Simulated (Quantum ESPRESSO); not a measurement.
# HgS (Fm-3m) in Quantum ESPRESSO: further runs

One crystal, HgS, is run at these levels: PBE, PBEsol; tasks: band structure.

Everything below comes from runs of Quantum ESPRESSO 7.5. Logs are shortened: lines on timing, memory, paths and dates and some standing lists are left out, and cuts for length are marked.

## 1. The structure

The structure is cubic, space group Fm-3m (No. 225). Conventional cell: a = 5.582 Å, b = 5.582 Å, c = 5.582 Å, α = 90.00°, β = 90.00°, γ = 90.00°. Hg (site symmetry m-3m) is surrounded by 6 S at 2.79 Å. Around S (site symmetry m-3m) lie 6 Hg at 2.79 Å.

Measurements of this composition are mostly on another form, of space group No. 152.

## 2. Band structure, PBE, spin-orbit coupling, no magnetisation

Contents of pw.in:

```
&CONTROL
  calculation = 'scf'
  prefix = 'pwscf'
  outdir = './tmp'
  pseudo_dir = './pseudo'
  tprnfor = .true.
  tstress = .true.
  disk_io = 'low'
/
&SYSTEM
  ibrav = 0
  nat = 2
  ntyp = 2
  ecutwfc = 66
  nbnd = 40
  occupations = 'smearing'
  smearing = 'fd'
  degauss = 0.00367493
  noncolin = .true.
  lspinorb = .true.
/
&ELECTRONS
  conv_thr = 4d-10
  electron_maxstep = 120
  mixing_beta = 0.5
/
ATOMIC_SPECIES
Hg   200.5920 Hg.upf
S     32.0600 S.upf
CELL_PARAMETERS angstrom
   0.0000000000    2.7907650000    2.7907650000
   2.7907650000    0.0000000000    2.7907650000
   2.7907650000    2.7907650000    0.0000000000
ATOMIC_POSITIONS crystal
Hg     0.0000000000    0.0000000000    0.0000000000
S      0.5000000000    0.5000000000    0.5000000000
K_POINTS automatic
8 8 8 0 0 0
```

Contents of pp_density.in:

```
&INPUTPP
  prefix = 'pwscf'
  outdir = './tmp'
  filplot = 'density.dat'
  plot_num = 0
/
&PLOT
  nfile = 1
  filepp(1) = 'density.dat'
  iflag = 3
  output_format = 6
  fileout = 'density.cube'
/
```

Contents of pp_potential.in:

```
&INPUTPP
  prefix = 'pwscf'
  outdir = './tmp'
  filplot = 'potential.dat'
  plot_num = 11
/
&PLOT
  nfile = 1
  filepp(1) = 'potential.dat'
  iflag = 3
  output_format = 6
  fileout = 'potential.cube'
/
```

Contents of bands.in:

```
&CONTROL
  calculation = 'bands'
  prefix = 'pwscf'
  outdir = './tmp'
  pseudo_dir = './pseudo'
  disk_io = 'low'
  verbosity = 'high'
/
&SYSTEM
  ibrav = 0
  nat = 2
  ntyp = 2
  ecutwfc = 66
  nbnd = 40
  occupations = 'smearing'
  smearing = 'fd'
  degauss = 0.00367493
  noncolin = .true.
  lspinorb = .true.
/
&ELECTRONS
  conv_thr = 1d-08
  electron_maxstep = 120
  mixing_beta = 0.5
  diago_full_acc = .true.
/
ATOMIC_SPECIES
Hg   200.5920 Hg.upf
S     32.0600 S.upf
CELL_PARAMETERS angstrom
   0.0000000000    2.7907650000    2.7907650000
   2.7907650000    0.0000000000    2.7907650000
   2.7907650000    2.7907650000    0.0000000000
ATOMIC_POSITIONS crystal
Hg     0.0000000000    0.0000000000    0.0000000000
S      0.5000000000    0.5000000000    0.5000000000
K_POINTS crystal
60
 0.0000000000  0.0000000000  0.0000000000 1
 0.0625000000  0.0000000000  0.0625000000 1
 0.1250000000  0.0000000000  0.1250000000 1
 0.1875000000  0.0000000000  0.1875000000 1
 0.2500000000  0.0000000000  0.2500000000 1
 0.3125000000  0.0000000000  0.3125000000 1
 0.3750000000  0.0000000000  0.3750000000 1
 0.4375000000  0.0000000000  0.4375000000 1
 0.5000000000  0.0000000000  0.5000000000 1
 0.5000000000  0.0625000000  0.5625000000 1
 0.5000000000  0.1250000000  0.6250000000 1
 0.5000000000  0.1875000000  0.6875000000 1
 0.5000000000  0.2500000000  0.7500000000 1
 0.4375000000  0.3125000000  0.7500000000 1
 0.3750000000  0.3750000000  0.7500000000 1
 0.3375000000  0.3375000000  0.6750000000 1
 0.3000000000  0.3000000000  0.6000000000 1
 0.2625000000  0.2625000000  0.5250000000 1
 0.2250000000  0.2250000000  0.4500000000 1
 0.1875000000  0.1875000000  0.3750000000 1
 0.1500000000  0.1500000000  0.3000000000 1
 0.1125000000  0.1125000000  0.2250000000 1
 0.0750000000  0.0750000000  0.1500000000 1
 0.0375000000  0.0375000000  0.0750000000 1
 0.0000000000  0.0000000000  0.0000000000 1
 0.0625000000  0.0625000000  0.0625000000 1
 0.1250000000  0.1250000000  0.1250000000 1
 0.1875000000  0.1875000000  0.1875000000 1
 0.2500000000  0.2500000000  0.2500000000 1
 0.3125000000  0.3125000000  0.3125000000 1
 0.3750000000  0.3750000000  0.3750000000 1
 0.4375000000  0.4375000000  0.4375000000 1
 0.5000000000  0.5000000000  0.5000000000 1
 0.5250000000  0.4500000000  0.5250000000 1
 0.5500000000  0.4000000000  0.5500000000 1
 0.5750000000  0.3500000000  0.5750000000 1
 0.6000000000  0.3000000000  0.6000000000 1
 0.6250000000  0.2500000000  0.6250000000 1
 0.5833333333  0.2500000000  0.6666666667 1
 0.5416666667  0.2500000000  0.7083333333 1
 0.5000000000  0.2500000000  0.7500000000 1
 0.5000000000  0.2857142857  0.7142857143 1
 0.5000000000  0.3214285714  0.6785714286 1
 0.5000000000  0.3571428571  0.6428571429 1
 0.5000000000  0.3928571429  0.6071428571 1
 0.5000000000  0.4285714286  0.5714285714 1
 0.5000000000  0.4642857143  0.5357142857 1
 0.5000000000  0.5000000000  0.5000000000 1
 0.4821428571  0.4821428571  0.5357142857 1
 0.4642857143  0.4642857143  0.5714285714 1
 0.4464285714  0.4464285714  0.6071428571 1
 0.4285714286  0.4285714286  0.6428571429 1
 0.4107142857  0.4107142857  0.6785714286 1
 0.3928571429  0.3928571429  0.7142857143 1
 0.3750000000  0.3750000000  0.7500000000 1
 0.6250000000  0.2500000000  0.6250000000 1
 0.5937500000  0.1875000000  0.5937500000 1
 0.5625000000  0.1250000000  0.5625000000 1
 0.5312500000  0.0625000000  0.5312500000 1
 0.5000000000  0.0000000000  0.5000000000 1
```

Potentials or basis: PseudoDojo 0.4 FR PBE standard.

Started as:

```sh
OMP_NUM_THREADS=1 pw.x -in pw.in > pw.out
OMP_NUM_THREADS=1 pp.x -in pp_density.in > pp_density.out
OMP_NUM_THREADS=1 pp.x -in pp_potential.in > pp_potential.out
OMP_NUM_THREADS=1 pw.x -in bands.in > bands.out
```

pw.out:

```text
This program is part of the open-source Quantum ESPRESSO suite
     for quantum simulation of materials; please cite
         "P. Giannozzi et al., J. Phys.:Condens. Matter 21 395502 (2009);
         "P. Giannozzi et al., J. Phys.:Condens. Matter 29 465901 (2017);
         "P. Giannozzi et al., J. Chem. Phys. 152 154105 (2020);
     in publications or presentations arising from this work. More details at

     Message from routine setup:
     using ibrav=0 with symmetry is DISCOURAGED, use correct ibrav instead

     G-vector sticks info
     --------------------
     sticks:   dense  smooth     PW     G-vecs:    dense   smooth      PW
     Sum        1015    1015    301                21187    21187    3479

     Using Slab Decomposition

     bravais-lattice index     =            0
     lattice parameter (alat)  =       7.4583  a.u.
     unit-cell volume          =     293.3570 (a.u.)^3
     number of atoms/cell      =            2
     number of atomic types    =            2
     number of electrons       =        26.00
     number of Kohn-Sham states=           40
     kinetic-energy cutoff     =      66.0000  Ry
     charge density cutoff     =     264.0000  Ry
     scf convergence threshold =      4.0E-10
     mixing beta               =       0.5000
     number of iterations used =            8  plain     mixing
     Exchange-correlation= PBE
                           (   1   4   3   4   0   0   0)
     Non magnetic calculation with spin-orbit

     celldm(1)=   7.458253  celldm(2)=   0.000000  celldm(3)=   0.000000
     celldm(4)=   0.000000  celldm(5)=   0.000000  celldm(6)=   0.000000

     crystal axes: (cart. coord. in units of alat)
               a(1) = (   0.000000   0.707107   0.707107 )
               a(2) = (   0.707107   0.000000   0.707107 )
               a(3) = (   0.707107   0.707107   0.000000 )

     reciprocal axes: (cart. coord. in units 2 pi/alat)
               b(1) = ( -0.707107  0.707107  0.707107 )
               b(2) = (  0.707107 -0.707107  0.707107 )
               b(3) = (  0.707107  0.707107 -0.707107 )

     PseudoPot. # 1 for Hg read from file:
     Hg.upf
     Pseudo is Norm-conserving + core correction, Zval = 20.0
     Generated using ONCVPSP code by D. R. Hamann
     Using radial grid of 1246 points, 12 beta functions with:
                l(1) =   0
                l(2) =   0
                l(3) =   1
                l(4) =   1
                l(5) =   1
                l(6) =   1
                l(7) =   2
                l(8) =   2
                l(9) =   2
               l(10) =   2
               l(11) =   3
               l(12) =   3

     PseudoPot. # 2 for S  read from file:
     S.upf
     Pseudo is Norm-conserving + core correction, Zval =  6.0
     Generated using ONCVPSP code by D. R. Hamann
     Using radial grid of 1146 points, 10 beta functions with:
                l(1) =   0
                l(2) =   0
                l(3) =   1
                l(4) =   1
                l(5) =   1
                l(6) =   1
                l(7) =   2
                l(8) =   2
                l(9) =   2
               l(10) =   2

     atomic species   valence    mass     pseudopotential
     Hg               20.00   200.59200     Hg( 1.00)
     S                 6.00    32.06000     S ( 1.00)

     48 Sym. Ops., with inversion, found

   Cartesian axes

     site n.     atom                  positions (alat units)
         1        Hg     tau(   1) = (   0.0000000   0.0000000   0.0000000  )
         2        S      tau(   2) = (   0.7071068   0.7071068   0.7071068  )

     number of k points=    29  Fermi-Dirac smearing, width (Ry)=  0.0037
                       cart. coord. in units 2pi/alat
        k(    1) = (   0.0000000   0.0000000   0.0000000), wk =   0.0019531
        k(    2) = (   0.0883883   0.0883883  -0.0883883), wk =   0.0156250
        k(    3) = (   0.1767767   0.1767767  -0.1767767), wk =   0.0156250
        k(    4) = (   0.2651650   0.2651650  -0.2651650), wk =   0.0156250
        k(    5) = (  -0.3535534  -0.3535534   0.3535534), wk =   0.0078125
        k(    6) = (   0.1767767   0.0000000   0.0000000), wk =   0.0117188
[... 21 lines left out ...]
        k(   28) = (  -0.7071068   0.1767767  -0.0000000), wk =   0.0234375
        k(   29) = (  -0.7071068   0.3535534   0.0000000), wk =   0.0117188

     Dense  grid:    21187 G-vectors     FFT dimensions: (  40,  40,  40)

     Initial potential from superposition of free atoms

     starting charge      25.9999, renormalised to      26.0000
     Starting wfcs are   28 randomized atomic wfcs +   12 random wfcs

     Self-consistent Calculation

     iteration #  1     ecut=    66.00 Ry     beta= 0.50
     Davidson diagonalization with overlap
     ethr =  1.00E-02,  avg # of iterations =  6.8

     Threshold (ethr) on eigenvalues was too large:
     Diagonalizing with lowered threshold

     Davidson diagonalization with overlap
     ethr =  4.17E-04,  avg # of iterations =  2.9

     total energy              =    -355.75401114 Ry
     estimated scf accuracy    <       0.10797253 Ry

     iteration #  2     ecut=    66.00 Ry     beta= 0.50
     Davidson diagonalization with overlap
     ethr =  4.15E-04,  avg # of iterations =  2.3
[... 43 lines left out ...]
     total energy              =    -355.79079422 Ry
     estimated scf accuracy    <          1.2E-09 Ry

     iteration #  9     ecut=    66.00 Ry     beta= 0.50
     Davidson diagonalization with overlap
     ethr =  4.46E-12,  avg # of iterations =  2.2

     End of self-consistent calculation

          k = 0.0000 0.0000 0.0000 (  2685 PWs)   bands (ev):

  -103.7089-103.7089 -65.6954 -65.6954 -47.4272 -47.4272 -47.4272 -47.4272
    -2.8931  -2.8931   3.0448   3.0448   3.0448   3.0448   4.8204   4.8204
     4.8265   4.8265   4.8265   4.8265   8.8511   8.8511   9.0851   9.0851
     9.0851   9.0851   9.3839   9.3839  19.4247  19.4247  19.7409  19.7409
    19.7409  19.7409  19.9731  19.9731  21.0678  21.0679  21.9196  21.9196

          k = 0.0884 0.0884-0.0884 (  2691 PWs)   bands (ev):
[... 145 lines left out ...]
  -103.7088-103.7088 -65.6957 -65.6957 -47.4291 -47.4291 -47.4284 -47.4284
    -1.8639  -1.8639   2.9717   2.9717   3.4117   3.4117   4.4771   4.4771
     4.9594   4.9594   5.2434   5.2434   6.3124   6.3124   6.6945   6.6945
     8.8016   8.8016  11.0847  11.0847  16.5603  16.5603  18.0717  18.0717
    18.6934  18.6934  20.6512  20.6512  22.4980  22.4980  24.9539  24.9539

          k =-0.7071 0.0000 0.0000 (  2650 PWs)   bands (ev):

  -103.7088-103.7088 -65.6957 -65.6957 -47.4293 -47.4293 -47.4283 -47.4283
    -1.9888  -1.9888   3.0579   3.0579   3.6150   3.6150   4.7745   4.7745
     5.2356   5.2356   5.6643   5.6643   5.9167   5.9167   7.6796   7.6796
     7.9178   7.9178   8.6478   8.6478  16.9888  16.9888  18.9860  18.9860
    20.2531  20.2531  21.2489  21.2489  24.0365  24.0396  24.0411  24.5912

          k = 0.3536 0.1768 0.0000 (  2653 PWs)   bands (ev):

  -103.7088-103.7088 -65.6956 -65.6956 -47.4285 -47.4285 -47.4277 -47.4277
    -2.2157  -2.2157   2.9139   2.9139   3.0466   3.0466   4.3642   4.3642
     4.7357   4.7357   4.9577   4.9577   6.4892   6.4892   8.3686   8.3686
     9.6748   9.6748  12.6688  12.6688  15.4769  15.4769  17.2227  17.2227
    17.9203  17.9203  19.9842  19.9842  22.9008  22.9008  23.7060  23.7060
[... 35 lines left out ...]
  -103.7088-103.7088 -65.6957 -65.6957 -47.4290 -47.4290 -47.4283 -47.4283
    -1.8406  -1.8406   2.9032   2.9032   3.2685   3.2685   4.3047   4.3047
     4.7935   4.7935   5.1490   5.1490   6.1837   6.1837   7.3280   7.3280
     8.8727   8.8727  12.6162  12.6162  15.5643  15.5643  17.4036  17.4036
    17.8545  17.8545  21.6132  21.6132  22.1364  22.1364  24.8745  24.8745

          k =-0.7071 0.1768-0.0000 (  2648 PWs)   bands (ev):

  -103.7088-103.7088 -65.6957 -65.6957 -47.4292 -47.4292 -47.4284 -47.4284
    -1.9176  -1.9176   3.0155   3.0155   3.5267   3.5267   4.6241   4.6241
     5.0135   5.0135   5.5516   5.5516   6.3334   6.3334   6.9893   6.9893
     7.6048   7.6048  10.5777  10.5777  17.0216  17.0216  18.2739  18.2739
    18.8649  18.8649  21.3941  21.3941  23.5867  23.5867  24.0135  24.0135

          k =-0.7071 0.3536 0.0000 (  2656 PWs)   bands (ev):

  -103.7088-103.7088 -65.6957 -65.6957 -47.4290 -47.4290 -47.4286 -47.4286
    -1.8419  -1.8419   2.9429   2.9429   3.4448   3.4448   4.4534   4.4534
     4.8550   4.8550   5.5133   5.5133   6.7141   6.7141   6.9964   6.9964
     7.1345   7.1345  12.4167  12.4167  16.3310  16.3310  17.6329  17.6329
    17.6663  17.6663  22.3518  22.3518  22.8761  22.8761  23.9886  23.9886

     the Fermi energy is    10.2899 ev

!    total energy              =    -355.79079422 Ry
     estimated scf accuracy    <          1.1E-10 Ry
     smearing contrib. (-TS)   =      -0.00064437 Ry
     internal energy E=F+TS    =    -355.79014986 Ry

     The total energy is F=E-TS. E is the sum of the following terms:
     one-electron contribution =    -173.49656949 Ry
     hartree contribution      =      93.67297530 Ry
     xc contribution           =     -61.64825820 Ry
     ewald contribution        =    -214.31829747 Ry

     convergence has been achieved in   9 iterations

     Forces acting on atoms (cartesian axes, Ry/au):

     atom    1 type  1   force =     0.00000000    0.00000000   -0.00000000
     atom    2 type  2   force =    -0.00000000   -0.00000000    0.00000000

     Total force =     0.000000     Total SCF correction =     0.000000

     Computing stress (Cartesian axis) and pressure

          total   stress  (Ry/bohr**3)                   (kbar)     P=      -12.45
  -0.00008466   0.00000000  -0.00000000          -12.45        0.00       -0.00
   0.00000000  -0.00008466  -0.00000000            0.00      -12.45       -0.00
  -0.00000000  -0.00000000  -0.00008466           -0.00       -0.00      -12.45

=------------------------------------------------------------------------------=
   JOB DONE.
=------------------------------------------------------------------------------=
```

Run time: 4.7 min. Hardware: 1 thread of Arm Neoverse V1, shared host; peak memory 0.24 GiB.

What came out:

| Quantity | Value |
| --- | --- |
| Free energy | -4840.7804 eV |
| Pressure | -1.2 GPa |
| Band gap on the k mesh | none (metal or under the smearing width) |

Levels at the corners of the path, in eV from the Fermi level:
```csv
point,band 22,band 23,band 24,band 25,band 26,band 27,band 28,band 29,band 30,band 31
Γ,-1.44,-1.20,-1.20,-1.20,-1.20,-0.91,-0.91,9.13,9.13,9.45
X,-4.37,-2.61,-2.61,-2.37,-2.37,-1.64,-1.64,6.70,6.70,8.70
W,-3.58,-3.29,-3.29,-3.16,-3.16,2.13,2.13,6.04,6.04,7.34
K,-3.98,-3.60,-3.60,-1.49,-1.49,0.79,0.79,6.27,6.27,7.78
Γ,-1.44,-1.20,-1.20,-1.20,-1.20,-0.91,-0.91,9.13,9.13,9.45
L,-4.57,0.06,0.06,0.16,0.16,2.99,2.99,4.69,4.69,5.13
U,-3.98,-3.60,-3.60,-1.49,-1.49,0.79,0.79,6.27,6.27,7.78
W,-3.58,-3.29,-3.29,-3.16,-3.16,2.13,2.13,6.04,6.04,7.34
L,-4.57,0.06,0.06,0.16,0.16,2.99,2.99,4.69,4.69,5.13
K,-3.98,-3.60,-3.60,-1.49,-1.49,0.79,0.79,6.27,6.27,7.78
U,-3.98,-3.60,-3.60,-1.49,-1.49,0.79,0.79,6.27,6.27,7.78
X,-4.37,-2.61,-2.61,-2.37,-2.37,-1.64,-1.64,6.70,6.70,8.70
```

[end of part 1 of 2]
